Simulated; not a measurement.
**InAs: what symmetry allows forces and stress to be**

```xyz
4
Lattice="4.3367 0.0000 0.0000 -2.1684 3.7557 0.0000 0.0000 0.0000 7.3431" Properties=species:S:1:pos:R:3 pbc="T T T"
In    2.1684    1.2519    3.7794
In    0.0000    2.5038    0.1079
As    2.1684    1.2519    6.3209
As    0.0000    2.5038    2.6494
```

These are results of DFT PBE, scalar-relativistic, plane waves, PAW, not measurements.

Plane waves to 420 eV, a k mesh through Γ of 12×12×6 on the computed 4-atom cell and Gaussian smearing (0.10 eV); no spin polarisation.

This distorted cell has space group P6_3mc, with 12 operations.

Problem. Without a calculation: in which directions can each atom feel a force?

Solution. A force must be left unchanged by every operation that keeps its atom in place, so it lies in the space that those operations leave fixed. Atoms that the group maps onto each other feel forces of one size.
```tsv
atom	site symmetry	operations at the site	equivalent to atom	allowed force (Cartesian)
In1	3m.	6	1	along (0.00, 0.00, 1.00)
In2	3m.	6	1	along (0.00, 0.00, 1.00)
As3	3m.	6	3	along (0.00, 0.00, 1.00)
As4	3m.	6	3	along (0.00, 0.00, 1.00)
```

That leaves 2 independent force components of 12, tied by 1 condition that the forces sum to zero, so 1 remains. A relaxation in this cell that keeps the symmetry moves the atoms in these directions alone.

Problem. And the stress tensor?

Solution. It must be invariant under the point group, which leaves 2 independent components: yz, xz, xy vanish; xx = yy.

Problem. Do the computed values obey this?

Solution. Yes. Forces (eV/Å):
```
In1  0.000  0.000 -1.417
In2  0.000  0.000 -1.417
As3  0.000  0.000  1.417
As4  0.000  0.000  1.417
```

Stress (GPa, compression positive, xx yy zz yz xz xy): -1.44 -1.44 2.13 0.00 0.00 0.00. The program imposes the same operations on density, forces and stress, so this confirms the analysis and is no independent test of the calculation.

This wurtzite form isn't the usual stable structure of the compound.

Cost: the PBE single point behind this (4 atoms in its input) took 24 s (wall time) on one thread (processor not recorded). The program was a development build.
